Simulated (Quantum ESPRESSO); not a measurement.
Na2Te under changes of volume

One of the cells (32.605 Å³/atom); the others are scaled copies at fixed shape and fractional positions:

```
CELL_PARAMETERS angstrom
0.00000 3.65700 3.65700
3.65700 0.00000 3.65700
3.65700 3.65700 0.00000
ATOMIC_POSITIONS crystal
Te 0.00000 0.00000 0.00000
Na 0.75000 0.75000 0.75000
Na 0.25000 0.25000 0.25000
```

| Quantity | Value |
| --- | --- |
| Program | Quantum ESPRESSO 7.5 |
| Functional | PBEsol |
| Potentials or basis | GBRV 1.5 PBEsol |
| Cutoff | 612 eV |
| Density cutoff | 4898 eV |
| k mesh | 6 × 6 × 6 |
| Occupations | fermi-dirac, width 0.05 eV |
| Spin | no spin polarisation |

| volume (Å³/atom) | energy over the lowest point (meV/atom) | pressure (GPa) | gap on the mesh (eV) |
| --- | --- | --- | --- |
| 30.649 | 2.83 | 0.8 | 2.10 |
| 31.301 | ? | ? | ? |
| 31.953 | 0.00 | -0.1 | 2.00 |
| 32.605 | 1.14 | -0.5 | 1.94 |
| 33.257 | 3.77 | -0.8 | 1.90 |
| 33.909 | 7.71 | -1.2 | 1.85 |
| 34.561 | 12.84 | -1.4 | 1.81 |

Question: What does the run at 31.301 Å³/atom give?

Answer: Energy over the lowest point 0.50 meV/atom; pressure 0.3 GPa; gap on the mesh 2.05 eV.

Worked out: A Birch-Murnaghan fit of order 3 (a polynomial in V^(-2/3)) to the other rows has its minimum at 31.81 Å³/atom with B0 = V·E''(V) = 20 GPa and B' = 4.4. It gives 0.50 meV/atom at 31.301 Å³/atom, against the run's 0.50, and -dE/dV = 0.3 GPa, against 0.3. A straight line through the other rows of the gap, of slope -2.43 eV per unit of ln V (its deformation potential), gives 2.05 eV, against the run's 2.05.

Energies are extrapolated to zero smearing.

Caveats: spin-orbit coupling is left out, which moves the levels of the heavy elements.

Timing: 7 timed runs behind this (PBEsol single point; inputs of 3 atoms) took 9.8 to 11 s of wall time each (median 10 s), on 2 MPI ranks of Intel Xeon 6975P-C (Granite Rapids). Launch command: `OMP_NUM_THREADS=1 mpirun -n 2 pw.x -nk 2 -in pw.in > pw.out`. The hosts were shared, so the times are rough.
